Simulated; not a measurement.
## La2MgGeO6, settings compared

Input:

```yaml
crystal:
  lattice:
    - [2.770479, 1.599535, 4.466107]
    - [-2.770479, 1.599535, 4.466107]
    - [0.0, -3.19907, 4.466107]
  atoms:
    - { symbol: La, position: [0.752, 0.752, 0.752] }
    - { symbol: Ge, position: [0.503, 0.503, 0.503] }
    - { symbol: Mg, position: [0.0, 0.0, 0.0] }
    - { symbol: O, position: [0.69, 0.255, 0.789] }
    - { symbol: O, position: [0.789, 0.69, 0.255] }
    - { symbol: O, position: [0.255, 0.789, 0.69] }
    - { symbol: O, position: [0.208, 0.324, 0.735] }
    - { symbol: O, position: [0.735, 0.208, 0.324] }
    - { symbol: O, position: [0.324, 0.735, 0.208] }
    - { symbol: La, position: [0.248, 0.248, 0.248] }
  symmetry: { tolerance: 0.0003 }
kpoints:
  mp_grid: { grid: [4, 4, 4], shift: [0, 0, 0] }
magnetization:
  spin_polarized: false
scf:
  occupations: { method: fermi_dirac }
hamiltonian:
  pseudopotentials: { kind: paw }
  xc: pbe
basis:
  ecutwfc: 420
output:
  forces: true
  stress: true
  eigenvalues: true
```

The command:

```bash
dft run input.yaml --threads 1 --pin off --max-ram 2560MiB --backend cpu --events-out ev --progress --plain --runs-dir out
```

Origin of the cell: a database entry, scaled a little.

The smearing width isn't typed, so it takes its default of 0.1 eV.

Output of this run (shortened):

```
SCF iter   1: F=—  HF=-22136.664692 eV  Δρ=2.13e-3  dr2=1.87e-3
SCF iter   2: F=—  HF=-22136.665492 eV  Δρ=1.11e-3  dr2=3.34e-4
SCF iter   3: F=—  HF=-22136.666282 eV  Δρ=4.01e-4  dr2=9.32e-5
SCF iter   4: F=—  HF=-22136.666323 eV  Δρ=5.17e-5  dr2=1.74e-6
SCF iter   5: F=—  HF=-22136.666325 eV  Δρ=1.40e-5  dr2=1.95e-7
SCF iter   6: F=-22136.666325 eV  HF=-22136.666325 eV  Δρ=5.84e-6  dr2=2.60e-8
SCF 1 converged in 6 iterations: F = -22136.666325 eV  dr2 = 2.60e-8
SCF converged after 6 iterations
Free energy (F): -22136.666325 eV
Harris-Foulkes:  -22136.666325 eV  (|F-HF|=1.88e-8)
Internal energy: -22136.666325 eV  (E = F + TS)
E sigma→0 (E₀):  -22136.666325 eV
Fermi energy:    12.978688 eV
--- Per-component energies (eV) ---
  E_band       = -283.410880
  E_kinetic    = 1635.948090
  E_local      = -6150.457811  (includes V_loc(G=0)·N_el)
  E_nonlocal   = 1002.018839
  E_hartree    = 2448.408579
  E_xc         = -832.446696
  E_vxc        = -971.340973  (∫ρ·V_xc dr)
  E_paw        = -14102.694274  (= ΣΔE_a)
  E_vpaw       = -696.419791  (= ΣTr[D̂ρ^β])
  E_aug_tail   = 0.015066  (compensation charges beyond the density's cutoff)
  E_ewald      = -6137.458118
  E_smearing   = -0.000000  (= −TS)
  Σ components = -22136.666325   (vs F -22136.666325, Δ=0.00e0)
--- Forces (eV/Å), atoms counted from 1 ---
  atom   1  La     0.000000     0.000000     0.040691
  atom   2  Ge    -0.000000    -0.000000    -0.603878
  atom   3  Mg     0.000000    -0.000000     0.251990
  atom   4  O      0.188297    -0.561601     0.859139
  atom   5  O      0.392212     0.443870     0.859139
  atom   6  O     -0.580509     0.117730     0.859139
  atom   7  O     -0.092557    -1.087160    -0.834622
  atom   8  O      0.987787     0.463423    -0.834622
  atom   9  O     -0.895230     0.623737    -0.834622
  atom  10  La    -0.000000    -0.000000     0.237678
  max |Σ_I F_I| component: 3.19e-5 eV/Å
--- Stress (GPa, compression-positive) ---
        2.995946       0.000001      -0.000000
       -0.000001       2.995946       0.000000
       -0.000000       0.000000       4.758263
  P = ⅓ Tr σ = 3.5834 GPa (35.834 kbar)
```

The same input was run again with these changes:

1. `hamiltonian.pseudopotentials` { kind: paw } → { kind: nc }
2. `scf.n_extra_bands` default → 32; `scf.convergence.dr2_threshold` default → 1.0e-09; `crystal.symmetry` { tolerance: 0.0003 } → { detect: false }
3. `scf.mixing.preconditioner` default → ldos
4. `crystal.atoms[0].symbol` La → LAx; `scf.max_iter` default → 50

| run | end | SCF iterations | P (GPa) | max force component (eV/Å) | gap on mesh (eV) | moment (μB) | ΔE(σ→0) (meV/atom) |
| --- | --- | --- | --- | --- | --- | --- | --- |
| base | converged | 6 | 3.58 | 1.087 | 4.14 | – | 0 |
| 1 | converged | 9 | 18.32 | 2.114 | 2.71 | – | – |
| 2 | converged | 8 | 3.58 | 1.087 | 4.14 | – | 0.00 |
| 3 | converged | 7 | 3.58 | 1.087 | 4.14 | – | 0.00 |
| 4 | input refused | 0 | – | – | – | – | – |

Energies are compared only where functional, datasets, charge and starting cell are the same.

Caveats of the base run: no spin-orbit coupling, though heavy elements are present.

Run 1: the cutoff lies below the datasets' advice.

Time of the base run: 4.5 s on 1 thread of Intel(R) Xeon(R) Platinum 8559C (Emerald Rapids), on a shared host, peak memory 0.46 GiB, from the program's own first density.
